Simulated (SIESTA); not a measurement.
AgAu under changes of volume

One of the cells (17.408 Å³/atom); the others are scaled copies at fixed shape and fractional positions:

```
Au Ag
1.0
     1.45759    0.84154    4.73064
    -1.45759    0.84154    4.73064
     0.00000   -1.68308    4.73064
Au Ag
1 1
Direct
  0.50000 0.50000 0.50000
  0.00000 0.00000 0.00000
```

The cell comes from a database or a generator and needn't be the stable form of this composition.

* Program: SIESTA 5.4.2
* Functional: PBEsol
* Potentials or basis: PseudoDojo 0.4 standard (PBEsol files)
* Basis: DZP (energy shift 0.003 Ry; two zetas on semicore shells)
* Grid cutoff: 800 Ry
* Energy shift: 0.003 Ry
* k mesh: 11 × 11 × 11
* Occupations: fermi-dirac, width 0.05 eV
* Spin: no spin polarisation

```csv
volume (Å³/atom),energy over the lowest point (meV/atom),pressure (GPa)
16.364,7.89,5.2
16.712,0.37,1.8
17.060,0.00,-1.4
17.408,5.87,-3.9
17.756,16.74,-6.1
18.104,32.41,-8.3
18.453,?,?
```

Q: What does the run at 18.453 Å³/atom give?

A: Energy over the lowest point 52.35 meV/atom; pressure -10.0 GPa.

Worked out: A Birch-Murnaghan fit of order 3 (a polynomial in V^(-2/3)) to the other rows has its minimum at 16.90 Å³/atom with B0 = V·E''(V) = 146 GPa and B' = 6.2 at fixed shape and positions, which overstates the stiffness. It gives 51.88 meV/atom at 18.453 Å³/atom, against the run's 52.35, and -dE/dV = -9.8 GPa, against -10.0.

Energies are extrapolated to zero smearing.

Caveats: short orbitals over semicore shells can move pressures by several GPa; the basis of atomic orbitals isn't converged, which shifts pressures, moduli and gaps.

Timing: 7 timed runs behind this (PBEsol single point; inputs of 2 atoms) took 99 s to 2.1 min of wall time each (median 1.9 min), on one thread of Arm Neoverse V2. Launch command of the longest: `siesta < AgAu.fdf > AgAu.out 2>&1`. The hosts were shared with other jobs, which can slow a run.
